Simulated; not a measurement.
Crystal: EuCo2P2.

```xyz
5
Lattice="-1.8908 1.8908 5.4350 1.8908 -1.8908 5.4350 1.8908 1.8908 -5.4350" Properties=species:S:1:pos:R:3 pbc="T T T"
Eu    0.0000    0.0000    0.0000
Co    1.8908    0.0000    2.7175
Co    0.0000    1.8908    2.7175
P     0.0000    0.0000    3.8273
P     0.0000    0.0000    7.0426
```

The cell is a database's computed one.

Program: an electronic-structure code. Alike in all runs: potentials or basis built-in PAW; cell as given. Hardware: 2 threads of Intel(R) Xeon(R) 6975P-C (Granite Rapids), with other jobs on the host.

Order these runs on this cell by their wall time, lowest first.
A. task band structure; level r2SCAN; spin non-collinear, ferromagnetic start, SOC; k mesh 7 × 7 × 7; cutoff (eV) 500; smearing fermi-dirac 0.05 eV; points for each segment of the path 14
B. task single point; level PBE; spin collinear, ferromagnetic start; k mesh 10 × 10 × 10; cutoff (eV) 420; smearing gaussian 0.014 eV
C. task band structure; level r2SCAN; spin collinear, ferromagnetic start; k mesh 10 × 10 × 10; cutoff (eV) 500; smearing fermi-dirac 0.05 eV; points for each segment of the path 14

B (29 s), C (78 s), A (290 s).

Caveats: the magnetic or orbital state may not be the lowest (some runs).
